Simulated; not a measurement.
Li4B2O5, one structure, two calculations

Cell: a Materials Project structure (computed, not necessarily an observed phase).

```cif
data_Li4B2O5
_symmetry_space_group_name_H-M 'C2/c'
_symmetry_Int_Tables_number 15
_cell_length_a 9.6597
_cell_length_b 7.1785
_cell_length_c 6.0571
_cell_angle_alpha 90.000
_cell_angle_beta 108.826
_cell_angle_gamma 90.000
loop_
_atom_site_label
_atom_site_type_symbol
_atom_site_symmetry_multiplicity
_atom_site_Wyckoff_symbol
_atom_site_fract_x
_atom_site_fract_y
_atom_site_fract_z
Li1 Li 8 f 0.3686 0.6968 0.2352
Li2 Li 8 f 0.3661 0.0241 0.0327
B B 8 f 0.4040 0.3487 0.3412
O13 O 8 f 0.2363 0.9115 0.2151
O15 O 8 f 0.4639 0.2007 0.4810
O16 O 4 e 0.5000 0.4546 0.2500
```

One atom of each set is listed; the run and its k-mesh use a cell of 22 atoms with edges of 6.02, 6.02, 6.06 Å.

First run. Computed with an electronic-structure code: DFT, PBE, plane waves and PAW, scalar-relativistic, 420 eV cutoff, Γ-centred 4×4×4 k-points, Fermi–Dirac smearing 0.02 eV.

```json
{"site": "Li1", "V_zz (10²¹ V/m²)": "-0.12", "η": "0.42"}
{"site": "Li2", "V_zz (10²¹ V/m²)": "0.094", "η": "0.65"}
{"site": "B", "V_zz (10²¹ V/m²)": "2.55", "η": "0.54"}
{"site": "O13", "V_zz (10²¹ V/m²)": "-5.96", "η": "0.56"}
{"site": "O15", "V_zz (10²¹ V/m²)": "-5.95", "η": "0.69"}
{"site": "O16", "V_zz (10²¹ V/m²)": "8.10", "η": "0.76"}
```

Second run. The same atoms and settings, except that the functional is r2SCAN and the cutoff is 500 eV.

Q: Given the first result, estimate the second.

A: 

```
site   V_zz     η  change of V_zz
 Li1  -0.12  0.49            0.00
 Li2  0.094  0.73            0.00
   B   2.68  0.54           +0.13
 O13  -6.11  0.55           -0.15
 O15  -6.06  0.71           -0.11
 O16   8.21  0.76           +0.11
```

The largest change of V_zz is on O13, from -5.96 to -6.11. In per cent, |V_zz| changes by +5 on B, +1 to +3 on O (all sites that start above 0.5).

With these PAW files V_zz is typically within 2 to 3 % of all-electron values, but misses above 10 % occur on Li.
For the second run: At this cell the principal stresses reach 5 GPa in size with r2SCAN, which can matter for small gradients. The largest force is 0.3 eV/Å, so the atoms aren't at the calculated equilibrium and relaxing them would move these values.

Run times: of two timed runs behind this (inputs of 22 atoms), the shorter needed 15 s of wall time and the longer 32 s, on one thread of Intel Xeon 6975P-C (Granite Rapids). Launch command: `dft run input.yaml --threads 1 --pin off --max-ram 2560MiB --backend cpu --events-out ev --progress --plain --runs-dir out`. The hosts were shared with other jobs. The program was a development build.
